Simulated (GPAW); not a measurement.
## ScSi in GPAW: convergence with plane-wave cutoff (eV)

Input of the first run (plane-wave cutoff (eV) 200); the others differ in this setting and in those tied to it:

run.py

```python
from ase import Atoms
from ase.dft.bandgap import bandgap
from ase.io import write
from ase.units import GPa
from gpaw import GPAW, PW

atoms = Atoms(['Sc', 'Sc', 'Si', 'Si'],
              cell=[[1.9969585645, -4.9534918553, 0.0],
                    [1.9969585645, 4.9534918553, 0.0],
                    [0.0, 0.0, 3.66744889]],
              scaled_positions=[[0.86079297, 0.13920703, 0.25],
                                [0.13920703, 0.86079297, 0.75],
                                [0.58056394, 0.41943606, 0.25],
                                [0.41943606, 0.58056394, 0.75]],
              pbc=True)

calc = GPAW(mode=PW(200),
            xc='LDA',
            kpts={'size': (5, 5, 5), 'gamma': True},
            occupations={'name': 'fermi-dirac', 'width': 0.05},
            nbands=30,
            convergence={'density': 1e-05, 'energy': 1e-05},
            maxiter=100,
            txt='gpaw.txt')
atoms.calc = calc
energy = atoms.get_potential_energy()
forces = atoms.get_forces()
stress = atoms.get_stress()
calc.write('gs.gpw')
write('result.traj', atoms)
print(f'Energy: {energy:.6f} eV')
print('Forces (eV/A):')
print(forces.round(4))
print('Stress (GPa):', (stress / GPa).round(3))
print('Fermi level:', round(calc.get_fermi_level(), 4), 'eV')
print(f'Gap: {bandgap(calc)[0]:.4f} eV, direct: {bandgap(calc, direct=True)[0]:.4f} eV')
```

Potentials or basis: the program's PAW data sets (release 1.2.1) made for this functional, pw.

The run is started by

```console
$ OMP_NUM_THREADS=1 python run.py
```

The cell is a database's computed one.

Hardware: 1 thread of Arm Neoverse V1, with other jobs on the host.

**Question.** The values tried are 200, 250, 300, 350, 400, 500, 600, 800, 1000, loosest first. From which on does the pressure stay within 0.1 GPa of the tightest run that finished?

**Answer.** From 500 on.

```tsv
plane-wave cutoff (eV)	energy less the tightest run, at zero smearing (meV/atom)	pressure (GPa)	largest force (eV/Å)	SCF cycles	CPU time (s)	peak memory (GiB)
200	220.20	-11.16	0.100	10	16	0.14
250	72.11	-8.03	0.098	10	17	0.15
300	23.74	-6.39	0.096	10	27	0.16
350	9.46	-5.79	0.096	10	29	0.16
400	4.70	-5.60	0.094	10	34	0.17
500	1.50	-5.51	0.095	10	47	0.2
600	0.47	-5.48	0.095	10	57	0.22
800	0.05	-5.46	0.095	10	98	0.27
1000	0.00	-5.46	0.095	10	130	0.34
```

Against the tightest run, the energy stays within 1 meV/atom from 600 on; the largest force stays within 0.005 eV/Å from 200 on. The tightest run that finished is the yardstick and may itself not be fully converged.

Caveat, for the tightest run too: the k mesh is coarse.
